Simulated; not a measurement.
The following input was run with an electronic-structure code.

```yaml
crystal:
  lattice:
    - [3.1509260966, 0.0, 0.0]
    - [-1.5754630483, 2.7287820451, 0.0]
    - [0.0, 0.0, 32.683186911]
  atoms:
    - { symbol: Se, position: [0.3333333333, 0.6666666667, 0.4487373152] }
    - { symbol: Mo, position: [0.0, 0.0, 0.4999881941] }
    - { symbol: Se, position: [0.3333333333, 0.6666666667, 0.5512411578] }
  periodic: [true, true, false]
basis:
  ecutwfc: 420
kpoints:
  mp_grid: { grid: [12, 12, 1] }
  band_path:
    path:
      - [0, 0, 0]
      - [0.5, 0, 0]
      - [0.3333333333333, 0.3333333333333, 0]
      - [0, 0, 0]
    npoints: 8
hamiltonian:
  xc: pbe
  dispersion: d3bj
scf:
  occupations: { method: gaussian, width: 0.02 }
output:
  forces: true
  stress: true
  eigenvalues: true
  write_density: true
  write_potential: true
  elf: true
  volumetric_format: npy
relax:
  adjacent_minimum: "off"
  f_tol: 0.01
  max_steps: 40
```

Run as
```bash
dft run input.yaml --threads 2 --pin off --max-ram 5120MiB --backend cpu --events-out ev --progress --plain --runs-dir out
```

Method: DFT PBE+D3(BJ), scalar-relativistic, plane waves, PAW.

Abridged output (final results; tables in files aren't shown):

```
WARN: The input density's exchange-correlation potential varies sharply where the density is thin. Do not read a vacuum level from v_tot or v_xc, or from such a field of the output density. On a cell that repeats whose density bears no net charge and no dipole along the vacuum's axis use v_es (v_loc + v_h of the components); under efield.dipole_correction with no amplitude use v_es + v_field, which holds any external_charges[].barrier, or the levels of the report's work_function block, which leave it out; under a non-zero efield.amplitude the vacuum is tilted and has no level; on a cell that repeats and bears such a dipole with no correction it is tilted too, and efield.dipole_correction wit ...
SCF converged after 4 iterations
Free energy (F): -15897.114750 eV
Harris-Foulkes:  -15897.114750 eV  (|F-HF|=1.32e-8)
Internal energy: -15897.114750 eV  (E = F + TS)
E sigma→0 (E₀):  -15897.114750 eV
Fermi energy:    -4.431855 eV
--- Per-component energies (eV) ---
  E_band       = -1606.092458
  E_kinetic    = 683.502556
  E_local      = -148364.302841  (includes V_loc(G=0)·N_el)
  E_nonlocal   = -1047.946430
  E_hartree    = 73628.880679
  E_xc         = -394.419141
  E_vxc        = -428.760876  (∫ρ·V_xc dr)
  E_paw        = -7024.115011  (= ΣΔE_a)
  E_vpaw       = 293.674974  (= ΣTr[D̂ρ^β])
  E_aug_tail   = -0.001147  (compensation charges beyond the density's cutoff)
  E_ewald      = 66622.406552
  E_disp       = -1.119967  (pairwise vdW)
  E_smearing   =  0.000000  (= −TS)
--- Forces (eV/Å), atoms counted from 1 ---
  atom   1  Se     0.00000000     0.00000000     0.00011672
  atom   2  Mo     0.00000000     0.00000000     0.00000000
  atom   3  Se     0.00000000     0.00000000    -0.00011672
--- 2D stress c σ (N/m, compression-positive) ---
        6.645356       0.000000       0.000000
        0.000000       6.645356       0.000000
        0.000000       0.000000       0.000000
  P = ½ c Tr σ = 6.6454 N/m
--- Band table (eV; the first three rows and the last of 19) ---
  k-point 0: bands = ["-65.8266", "-52.5726", "-52.5726", "-52.5723", "-52.5723", "-52.5308", "-52.5308", "-52.5300", "-52.5300", "-52.5164", "-52.5150", "-40.0788", "-39.7203", "-39.7203", "-19.8319", "-18.8884", "-10.9340", "-7.5787", "-6.9536", "-6.9536", "-5.9907", "-5.8665", "-5.8665", "-1.8002 (-1.8002°)", "-1.8002 (-1.8002°)", "-1.6474", "-1.6474", "-0.5816"]
  k-point 1: bands = ["-65.8238", "-52.5726", "-52.5724", "-52.5721", "-52.5718", "-52.5308", "-52.5308", "-52.5302", "-52.5300", "-52.5162", "-52.5148", "-40.0728", "-39.7481", "-39.7266", "-19.7175", "-18.8188", "-10.7934", "-7.7446", "-7.2346", "-6.8370", "-6.0493", "-5.9717", "-5.8937", "-2.2173", "-2.1490", "-1.8217 (-1.8217°)", "-1.6610", "-0.3810"]
  k-point 2: bands = ["-65.8161", "-52.5725", "-52.5725", "-52.5708", "-52.5705", "-52.5311", "-52.5310", "-52.5309", "-52.5302", "-52.5155", "-52.5141", "-40.0563", "-39.8235", "-39.7437", "-19.3873", "-18.6181", "-10.4172", "-8.1681", "-7.9370", "-6.5131", "-6.4801", "-6.1849", "-5.9978", "-3.0987", "-2.5266", "-2.2189", "-1.3692", "0.0342"]
  k-point 18: bands = ["-65.7792", "-52.5691", "-52.5681", "-52.5680", "-52.5679", "-52.5333", "-52.5329", "-52.5320", "-52.5309", "-52.5126", "-52.5107", "-40.0210", "-39.9802", "-39.9773", "-17.2925", "-17.1891", "-10.5663", "-10.0583", "-9.4348", "-8.5246", "-8.4716", "-7.6119", "-5.1114", "-3.1037", "-2.8830", "-1.8019", "-0.2024", "1.6768"]
  ° read free of the cell's end (the report's vacuum.weakly_bound_levels)
--- Relaxed structure (5 steps of the walk, 5 accepted, 0 SCFs on fresh bases) ---
  F+E_penalty+E_count = -15897.11475002 eV   max|allowed force component| = 1.167e-4 eV/Å
  cell:  # Å, volume = 281.0163 Å³
    - [3.15092609, 0.0, 0.0]
    - [-1.57546304, 2.72878204, 0.0]
    - [0.0, 0.0, 32.683186911]
  atoms:
    - { symbol: Se, position: [0.33333333, 0.66666666, 0.44722888] }
    - { symbol: Mo, position: [0.0, 0.0, 0.49998888] }
    - { symbol: Se, position: [0.33333333, 0.66666666, 0.55274889] }
```

The relaxation met its thresholds.

It took 14 s on 2 threads of AMD EPYC 9R45 96-Core Processor (Zen 5) (shared host), peak memory 0.66 GiB.